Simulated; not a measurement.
Runs of the program on Bi2Se3 (Paraguanajuatite). It takes space group R-3m (No. 166, trigonal). The conventional cell has a = 4.143 Å, b = 4.143 Å, c = 28.636 Å, α = 90.00°, β = 90.00°, γ = 120.00°. Around Bi (site symmetry 3m) lie 6 Se at 2.85 to 3.07 Å. Around Se (site symmetry 3m) lie 3 Bi at 2.85 Å. Se (site symmetry -3m) has 6 Bi at 3.07 Å as nearest neighbours.

```csv
level,gap on the mesh (eV),pressure (GPa),relaxed volume (Å³/atom)
BLYP,0.83,0.0,43.29
LDA,0.03,0.0,(c)
PBEsol,0.12,0.0,28.16
PBE,(b),0.0,31.62
RPBE,(a),0.0,37.20
```

Alike in all rows: task relaxation of cell and atoms; potentials or basis built-in PAW; no spin polarisation; cell relaxed; k mesh 8 × 8 × 8; cutoff (eV) 420; smearing fermi-dirac 0.05 eV.

Problem. Estimate the missing entries.

Solution. (a) 0.91; (b) 0.69; (c) 27.13.

Caveats: the plane-wave basis is chosen anew once the cell has moved, so the energies of steps on either side of that aren't comparable; spin-orbit coupling is left out, which as a rule narrows the gap of such compounds by several tenths of an eV; the PAW data sets come from PBE, with cores solved anew for the run's functional, which leaves a small shift of forces and pressure (some runs); the volume moved by over 15 % (some runs).

A k mesh can miss the band edges, and the runs leave out spin-orbit coupling on Bi, Se.

Wall-clock times with 5 atoms in the input: PBEsol cell relaxation, 47 s; LDA cell relaxation, 89 s; PBE cell relaxation, 1.9 min; RPBE cell relaxation, 3.8 min; BLYP cell relaxation, 6.8 min. They ran on 2 threads of Arm Neoverse V2. The times give a sense of scale, and aren't a controlled comparison. The hosts were shared with other jobs. The program was a development build.
